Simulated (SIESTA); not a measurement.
## MoPt: equation of state with LDA

Crystal: MoPt.

```
Pt Mo
1.0
     2.82147    0.00000    0.00000
    -1.41074    2.44347    0.00000
     0.00000    0.00000    4.52709
Pt Mo
1 1
Direct
  0.33333 0.66667 0.50000
  0.66667 0.33333 0.00000
```

The cell comes from a database or a generator and needn't be the stable form of this composition.

- Program: SIESTA 5.4.2
- Task: equation of state
- Functional: LDA
- Potentials or basis: PseudoDojo 0.4 standard (LDA files)
- Basis: DZP (energy shift 0.003 Ry; two zetas on semicore shells)
- Grid cutoff: 800 Ry
- Energy shift: 0.003 Ry
- k mesh: 11 × 11 × 6
- Occupations: fermi-dirac, width 0.05 eV
- Spin: no spin polarisation

| Quantity | Value |
| --- | --- |
| Equilibrium volume | 14.89 Å³/atom |
| Bulk modulus at fixed shape and positions | 321 GPa |
| Pressure derivative of the bulk modulus | 5.1 |

Energy against volume, from the lowest point:
```csv
volume (Å³/atom),energy (meV/atom)
14.669,2.91
14.981,0.00
15.293,9.72
15.605,30.63
15.917,61.33
16.230,100.64
16.542,147.53
```

All runs of the series together: 9.6 min on 1 thread of Arm Neoverse V2 (shared host).

Caveat: short orbitals over semicore shells can move pressures by several GPa; the cell was scaled at fixed shape and fractional positions, which overstates the stiffness of a crystal with free parameters, most of all of layers and chains; the basis of atomic orbitals isn't converged, which shifts pressures, moduli and gaps. Spin-orbit coupling is left out, which matters for the levels of Pt.
